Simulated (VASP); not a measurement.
CdCu2GeSe4:

```
CELL_PARAMETERS angstrom
-2.87410 2.87410 5.52665
2.87410 -2.87410 5.52665
2.87410 2.87410 -5.52665
ATOMIC_POSITIONS crystal
Cd 0.00000 0.00000 0.00000
Cu 0.25000 0.75000 0.50000
Cu 0.75000 0.25000 0.50000
Ge 0.50000 0.50000 0.00000
Se 0.40420 0.40420 0.54100
Se 0.59580 0.13680 0.00000
Se 0.86320 0.86320 0.45900
Se 0.13680 0.59580 0.00000
```

```yaml
Program: VASP 6.6.1
Task: relaxation of cell and atoms
Functional: PBEsol
Potentials_or_basis: VASP PAW PBE potentials, release 64 (Cd, Cu, Ge_d, Se)
Cutoff: 600 eV
k_mesh: 6 × 6 × 6
Occupations: gaussian, width 0.02 eV
Spin: no spin polarisation
```

At the start: pressure -0.1 GPa; volume 22.83 Å³/atom.

Task: How do energy, volume and symmetry change on relaxing?

Result: Over 9 steps the energy falls by 4.9 meV/atom and the volume is 22.71 Å³/atom (-0.5 %); space group I-42m (No. 121, to 0.05 Å).

Step by step:
```csv
step,energy change (eV),largest force (eV/Å),pressure (GPa),volume (Å³)
1,0.0000,0.4564,-0.07,182.61
2,-0.0299,0.2134,-0.14,182.35
3,-0.0388,0.0060,-0.14,182.11
4,-0.0390,0.0050,0.09,181.48
5,-0.0390,0.0052,0.01,181.67
6,-0.0390,0.0052,0.05,181.65
7,-0.0390,0.0052,0.03,181.67
8,-0.0391,0.0039,0.02,181.67
9,-0.0392,0.0013,0.00,181.69
```

Final structure:
```yaml
crystal:
  lattice:
    - [-2.86964, 2.86964, 5.51589]
    - [2.86964, -2.86964, 5.51589]
    - [2.86964, 2.86964, -5.51589]
  atoms:
    - { symbol: Cd, position: [0.00000, 0.00000, 0.00000] }
    - { symbol: Cu, position: [0.25000, 0.75000, 0.50000] }
    - { symbol: Cu, position: [0.75000, 0.25000, 0.50000] }
    - { symbol: Ge, position: [0.50000, 0.50000, 0.00000] }
    - { symbol: Se, position: [0.40457, 0.40457, 0.53518] }
    - { symbol: Se, position: [0.59544, 0.13061, 0.00000] }
    - { symbol: Se, position: [0.86939, 0.86939, 0.46482] }
    - { symbol: Se, position: [0.13061, 0.59544, 0.00000] }
```

Caveat: the PAW data sets were made with another functional, which shifts forces and pressure a little.

Timing: the PBEsol cell relaxation behind this (8 atoms in its input) took 32 min on one MPI rank of Intel Xeon Platinum 8375C (Ice Lake). The command was `mpirun -np 1 vasp_std > vasp.out`. The host was shared with other jobs.
